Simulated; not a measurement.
## SrHfO₃: what each run costs

Cell: 20 atoms, space group Cmcm, a = 5.767 Å, b = 5.767 Å, c = 8.159 Å, α = 90.00°, β = 90.00°, γ = 90.63°.

All runs are DFT with the program on 1 thread of Arm Neoverse V2 (aarch64; 8 cores open to the job, memory cap 3.0 GiB, no GPU), a shared host.

(1) Rank the runs by wall time, shortest first.
A. single point, PBE with spin–orbit coupling, 420 eV, 4×4×3 k-points, smearing 0.02 eV
B. single point, PBE, 420 eV, 4×4×3 k-points, smearing 0.02 eV
C. single point, r2SCAN, 500 eV, 4×4×3 k-points, smearing 0.02 eV

Answers

(1) B (50 s, 0.79 GiB), C (2 min, 1.3 GiB), A (11 min, 2.2 GiB).
